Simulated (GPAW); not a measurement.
NiPt3:

```xyz
4
Lattice="3.8550 0.0000 0.0000 0.0000 3.8550 0.0000 0.0000 0.0000 3.8550" Properties=species:S:1:pos:R:3 pbc="T T T"
Pt    1.9275    1.9275    0.0000
Pt    1.9275    0.0000    1.9275
Pt    0.0000    1.9275    1.9275
Ni    0.0000    0.0000    0.0000
```

The cell comes from a database or a generator and needn't be the stable form of this composition.

| Quantity | Value |
| --- | --- |
| Program | GPAW 26.7.0 |
| Task | relaxation of cell and atoms |
| Functional | PBEsol |
| Dispersion | D3(BJ) |
| Potentials or basis | PAW data sets generated in the run's folder for this functional |
| Cutoff | 600 eV |
| Basis | pw |
| k mesh | 5 × 5 × 5 |
| Occupations | fermi-dirac, width 0.05 eV |
| Spin | collinear spin, ferromagnetic start |
| Starting moments | [0.0, 0.0, 0.0, 1.0] μB |

At the start: pressure -11.8 GPa; volume 14.32 Å³/atom.

Q: Where does the relaxation end?

A: Over 4 steps the energy falls by 26.3 meV/atom and the volume is 13.65 Å³/atom (-4.7 %); space group Pm-3m (No. 221, to 0.05 Å); moment 1.24 μB per cell.

Step by step:
```tsv
step	energy change (eV)	largest force (eV/Å)	pressure (GPa)	volume (Å³)
1	0.0000	0.0000	-11.83	57.29
2	-0.0423	0.0000	-9.33	56.65
3	-0.1047	0.0000	0.97	54.42
4	-0.1051	0.0000	-0.07	54.62
```

Final structure:
```
Pt Ni
1.0
     3.79416    0.00000    0.00000
     0.00000    3.79416    0.00000
     0.00000    0.00000    3.79416
Pt Ni
3 1
Direct
  0.50000 0.50000 0.00000
  0.50000 0.00000 0.50000
  0.00000 0.50000 0.50000
  0.00000 0.00000 0.00000
```

Caveat: each step starts from the last one's moments, so a moment once lost doesn't come back; the stock nickel data set gives pressures a few GPa off other programs; the real-space grid changes only in steps as the cell moves; pairwise dispersion overbinds metals, which lowers pressure and volume.

Time and hardware: the PBEsol+D3(BJ) cell relaxation behind this (4 atoms in its input) took 4.3 min of wall time on one thread of Arm Neoverse V2. The host was shared with other jobs.
